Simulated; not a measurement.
## A series in volume scale on PbS

Results calculated with an electronic-structure code, not measured. Free energy against uniform scaling of the volume at fixed shape and fractions; periodic cell, basis, potentials, k mesh and filling as listed.

The cell before it is scaled or strained (space group R3m, No. 160):
```
cell vectors (Å)
   2.1127     1.2197     3.4519
  -2.1127     1.2197     3.4519
   0.0000    -2.4395     3.4519
atoms (fractions of the cell vectors)
Pb  0.98057  0.98057  0.98057
S   0.47504  0.47504  0.47504
```

Settings of every row: functional PBEsol; dispersion none; potentials PAW; wave cutoff 550 eV; density cutoff 2200 eV; k mesh 6x6x6; k shift 0x0x0; occupations fixed; smearing width 0 eV; spin none.

Limits: coarse k mesh, up to 40 meV an atom off; no spin-orbit coupling, which can matter with elements this heavy; the cell comes from a prototype or a list of computed structures and needn't be the stable phase.

```csv
row,volume scale,V (Å³/atom),energy above lowest point (meV/atom)
1,0.9,24.017,21.1
2,0.925,24.684,7.1
3,0.95,25.352,0.2
4,0.975,26.019,0
5,1,26.686,5.8
6,1.025,27.353,16.9
7,1.05,28.02,32.7
8,1.075,28.687,?
9,1.1,29.355,75.6
```

Question: what energy above lowest point should row 8 give?

Worked fit of energy above lowest point. Take u = (V_r/V)^(2/3) − 1 with V_r = 26.352 Å³ an atom, which is twice the finite (Eulerian) strain; such expansions in the strain, on which the Birch-Murnaghan equation of state is built, carry the rest volume and the bulk modulus. The shown rows have u = 0.06381, 0.04456, 0.02613, 0.00851, -0.00836, -0.02455, -0.04009, -0.06942. Least squares give energy above lowest point = 2.29 − 350.2 × u + 10158 × u² meV/atom; a straight line predicts inner rows, each left out in turn, worse (root mean square 14 against 0.18 meV/atom). The rows lie off it by -0.2, 0.2, 0.1, 0.0, -0.1, -0.1, 0.0, 0.0. Its lowest point lies at u = 0.0172, or V = 25.69 Å³ an atom, and the curvature there gives the bulk modulus at fixed shape and fractions, B = (4/9)(1 + u)² E″(u)/V = 58.3 GPa. Letting shape and atoms relax would as a rule lower it, by much in layered, chain or molecular crystals. The withheld row has u = -0.05503, so the fit gives 2.29 − 350.2 × (-0.05503) + 10158 × (-0.05503)² = 52.3 meV/atom.

The calculation gave 52.4 meV/atom. The fit lies 0.1 meV/atom (0.13 % of the column's range) below it, one unit of the last digit.

Time and hardware: 9 timed runs behind this (inputs of 2 atoms) took 3.2 to 4.2 s of wall time each (median 3.6 s), on one thread of Arm Neoverse V1. The hosts were shared with other jobs. The program was a development build.
